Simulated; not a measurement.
**EuAl4: the effect of functional**

The system is EuAl4.

```
CELL_PARAMETERS angstrom
-2.16794 2.16794 5.59596
2.16794 -2.16794 5.59596
2.16794 2.16794 -5.59596
ATOMIC_POSITIONS crystal
Eu 0.00000 0.00000 0.00000
Al 0.38578 0.38578 0.00000
Al 0.61422 0.61422 0.00000
Al 0.25000 0.75000 0.50000
Al 0.75000 0.25000 0.50000
```

The cell is a database's computed one.

Alike in all runs:

```yaml
Program: an electronic-structure code
Task: projected density of states
Potentials_or_basis: built-in PAW
k_mesh: 9 × 9 × 9
Occupations: fermi-dirac, width 0.05 eV
Spin: collinear spin, ferromagnetic start
Starting_moments: "[7.0, 0.0, 0.0, 0.0, 0.0] μB"
```

Question: One run gave: pressure -1.6 GPa; moment 6.95 μB; largest force 0.15 eV/Å. Which functional did it use?
A. LDA
B. PBEsol
C. r2SCAN

Answer: B.

```csv
functional,cutoff,pressure (GPa),moment (μB),largest force (eV/Å)
LDA,420 eV (not typed: the program's choice for these potentials),-3.4,6.94,0.12
PBEsol,420 eV (not typed: the program's choice for these potentials),-1.6,6.95,0.15
r2SCAN,500 eV (not typed: the program's choice for these potentials),-0.1,7.05,0.04
```

Caveats: spin-orbit coupling is left out, which moves the levels of the heavy elements; without U or exact exchange the f levels are misplaced, which can close gaps and shift moments and volumes; the PAW data sets come from PBE, with cores solved anew for the run's functional, which leaves a small shift of forces and pressure; the magnetic or orbital state may not be the lowest (some runs).

Cost: 3 timed runs behind this (inputs of 5 atoms) took 49 s to 2 min of wall time each, on 2 threads of Arm Neoverse V2. Launch command: `dft run input.yaml --threads 2 --pin off --max-ram 5632MiB --backend cpu --events-out ev --progress --plain --runs-dir out`. The hosts were shared with other jobs. The program was a development build.
